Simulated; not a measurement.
# GaAs with phosphorus replacing As — gradients around a point defect

Defect: phosphorus replacing As, neutral cell, 54 atoms; a supercell of GaAs (zinc blende type, F-43m) built from a structure deposited in the COD, with the ions relaxed around the defect (PBE).

```cif
data_Ga27As26P
_symmetry_space_group_name_H-M 'F-43m'
_symmetry_Int_Tables_number 216
_cell_length_a 16.9611
_cell_length_b 16.9611
_cell_length_c 16.9611
_cell_angle_alpha 90.000
_cell_angle_beta 90.000
_cell_angle_gamma 90.000
loop_
_atom_site_label
_atom_site_type_symbol
_atom_site_symmetry_multiplicity
_atom_site_Wyckoff_symbol
_atom_site_fract_x
_atom_site_fract_y
_atom_site_fract_z
Ga1 Ga 16 e 0.4188 0.0812 0.4188
Ga3 Ga 24 g 0.7500 0.0833 0.7500
Ga5 Ga 48 h 0.7500 0.9166 0.5834
Ga14 Ga 4 d 0.7500 0.7500 0.7500
Ga18 Ga 16 e 0.0833 0.5833 0.9167
P P 4 a 0.5000 0.0000 0.5000
As29 As 48 h 0.6662 0.0001 0.6662
As32 As 16 e 0.8333 0.8333 0.6667
As36 As 16 e 0.1666 0.6666 0.8334
As42 As 24 f 0.0000 0.6667 0.0000
```

One atom of each set is listed; the run and its k-mesh use a cell of 54 atoms with edges of 11.99, 11.99, 11.99 Å.

The numbers come from a DFT calculation (PBE, plane waves and PAW (field gradients read without the response of the frozen cores, which leaves them typically 4 to 6 % off), scalar-relativistic, 420 eV cutoff, Γ-centred 3×3×3 k-points, Fermi–Dirac smearing 0.01 eV).

V_zz is the principal component of the electric field gradient with the largest magnitude, η = (V_xx − V_yy)/V_zz and C_Q = eQV_zz/h.

Moments used: Q(69Ga) = 171.0 mb; Q(75As) = 311.0 mb. A dash for C_Q marks nuclei without such a moment.

Task: What gradients do the nuclei at and around the defect feel?

Result: The run is not spin-polarised.

```tsv
site	atoms alike	distance (Å)	to the next image (Å)	V_zz (10²¹ V/m²)	η	C_Q (MHz)
P	1	0.00	11.99	0.00	–	–
Ga1	4	2.38	10.14	-0.65	0.00	-2.71
As29	12	3.99	8.01	0.75	0.02	5.67
Ga5	12	4.69	8.36	-0.066	0.60	-0.273
As42	6	5.65	8.94	-0.026	0.19	-0.194
Ga3	6	6.16	6.16	-0.30	0.26	-1.26
As32	4	6.92	6.92	-0.040	0.00	-0.300
As36	4	6.92	6.92	-0.11	0.00	-0.798
Ga14	1	7.34	7.34	0.00	–	0
Ga18	4	7.34	7.34	0.012	0.00	0.049
```

In the pure host every site is cubic and has no gradient, so all of these come from the defect and its images; values under about 0.05 can also be noise of the relaxation.

The impurity has 4 Ga at 2.38 Å.

The defect repeats with the cell of 54 atoms, so it feels its images. Ga3, As32, As36, Ga14 and Ga18 lie about as near to a second image as to the first, so V_zz and η there (zeros too) aren't those beside a lone defect. The relaxation keeps the site symmetry -43m of the start, so the impurity can't leave its site; a start off the site could end lower. With a gap of 0.5 eV on this mesh, small gradients can still move by 0.1 × 10²¹ V/m² or more as the k-mesh gets denser.

The run behind this (54 atoms in its input) took 81 s on 4 threads of AMD EPYC 9R45 (Zen 5), with a peak memory of 5.4 GiB. The command was `dft run input.yaml --threads 4 --pin off --max-ram 8192MiB --backend cpu --events-out ev --progress --plain --runs-dir out`. The machine was shared, and the program was a development build.
